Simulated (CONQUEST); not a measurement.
## Ti2O: single point with OLYP

Crystal: Ti2O.

```xyz
6
Lattice="2.9194 0.0000 0.0000 0.0000 4.7130 0.0000 0.0000 0.0000 5.0565" Properties=species:S:1:pos:R:3 pbc="T T T"
Ti    1.4324    3.3568    0.8580
Ti    2.8921    3.3568    3.3863
Ti    1.4596    1.4243    4.2774
Ti    2.9193    1.4243    1.7491
O     0.0173    0.0592    5.0220
O     1.4770    0.0592    2.4937
```

The cell isn't the ideal one: atoms moved at random, drawn with an rms of 0.15 Å.

```json
{
 "Program": "CONQUEST 1.3",
 "Task": "single point",
 "Functional": "OLYP",
 "Potentials or basis": "PseudoDojo NC PBE, SZP, grid cutoff 120 Ha",
 "k mesh": "6 × 4 × 4",
 "Occupations": "fermi-dirac, width 0.1 eV",
 "Spin": "no spin polarisation",
 "Solver": "diagonalisation",
 "SCF tolerance": "1e-06"
}
```

```
Pressure               : 18.7 GPa
Largest force          : 3.506 eV/Å
Band gap on the k mesh : none (metal or under the smearing width)
Mulliken charges       : Ti +0.33, +0.34; O -0.67 e
```

Forces on the atoms (eV/Å):
```
Ti   0.148  3.503 -0.024
Ti   0.148  3.503 -0.024
Ti   0.013 -3.203 -0.354
Ti   0.013 -3.203 -0.354
O   -0.125 -0.315  0.395
O   -0.125 -0.315  0.395
```

Stress tensor (GPa, compression positive):
```
13.42  0.24 -0.49
 0.24 27.73  0.17
-0.49  0.17 14.90
```

Wall time 75 s on 1 thread of Intel(R) Xeon(R) 6975P-C (Granite Rapids), with other jobs on the host, peak memory 0.91 GiB.

Caveat: the potentials were made for another functional, which shifts forces and pressure; the atomic basis is small; Mulliken charges move with the basis; the basis of atomic orbitals isn't converged, which shifts pressures, moduli and gaps; semilocal functionals often make such compounds metallic where correlation or magnetic order opens a gap, which also shifts bond lengths.
